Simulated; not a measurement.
**Li2CO3: a ladder of calculations**

Cell of run 1: a COD entry, taken as it stands.

Space group C2/c (No. 15); a = 8.3593, b = 4.9725, c = 6.1975 Å, β = 114.83°.

| site | Wyckoff | site symmetry | x | y | z |
| --- | --- | --- | --- | --- | --- |
| Li | 8f | 1 | 0.6965 | 0.9484 | 0.8344 |
| C | 4e | 2 | 0.5000 | 0.5657 | 0.2500 |
| O7 | 4e | 2 | 0.5000 | 0.8213 | 0.2500 |
| O9 | 8f | 1 | 0.1459 | 0.9365 | 0.3127 |

One atom of each set is listed; the run and its k-mesh use a cell of 12 atoms with edges of 4.86, 4.86, 6.20 Å.

Relaxed positions (PBE, cell held):

Li (0.6976, 0.9472, 0.8358)
C (0.5000, 0.5670, 0.2500)
O7 (0.5000, 0.8244, 0.2500)
O9 (0.1475, 0.9358, 0.3127)

All runs are DFT with the program (plane waves and PAW, scalar-relativistic unless spin–orbit coupling is named, Γ-centred meshes, Fermi–Dirac smearing where given) in this cell.

Run 1: PBE, atoms as given; 420 eV, 5×5×4 k-points, smearing 0.02 eV.
Run 2: PBE, atoms relaxed; 420 eV, 5×5×4 k-points, smearing 0.02 eV.
Run 3: r2SCAN, at the relaxed atoms; 500 eV, 5×5×4 k-points, smearing 0.02 eV.

```json
{"run": "1", "C V_zz (η)": "2.69 (0.12)", "O7 V_zz (η)": "-11.79 (0.96)", "O9 V_zz (η)": "12.08 (0.93)"}
```

The results of the other runs, out of order. V_zz in 10²¹ V/m²; 3 of the 4 sets of like atoms are followed.

| result | C V_zz (η) | O7 V_zz (η) | O9 V_zz (η) |
| --- | --- | --- | --- |
| A | 3.13 (0.13) | -12.42 (0.97) | 12.94 (0.88) |
| B | 2.64 (0.14) | -11.94 (0.97) | 12.51 (0.88) |

(1) Which result belongs to which run?

## Answers

(1) A is run 3, B is run 2. Taken one at a time, the functional (r2SCAN with its higher cutoff) moves the tensors on these sites by up to 0.50 (largest principal value of the change, on C), the positions of the atoms (as given or relaxed) by 0.43 (O9).

In runs 1, 3 the atoms aren't at the calculated equilibrium (largest force 0.99, 0.51 eV/Å).

Timing: 3 timed runs behind this (inputs of 12 atoms) took 7.3 to 22 s of wall time each, on one thread of Intel Xeon 6975P-C (Granite Rapids). Launch command: `dft run input.yaml --threads 1 --pin off --max-ram 2560MiB --backend cpu --events-out ev --progress --plain --runs-dir out`. The hosts were shared, and the program was a development build.
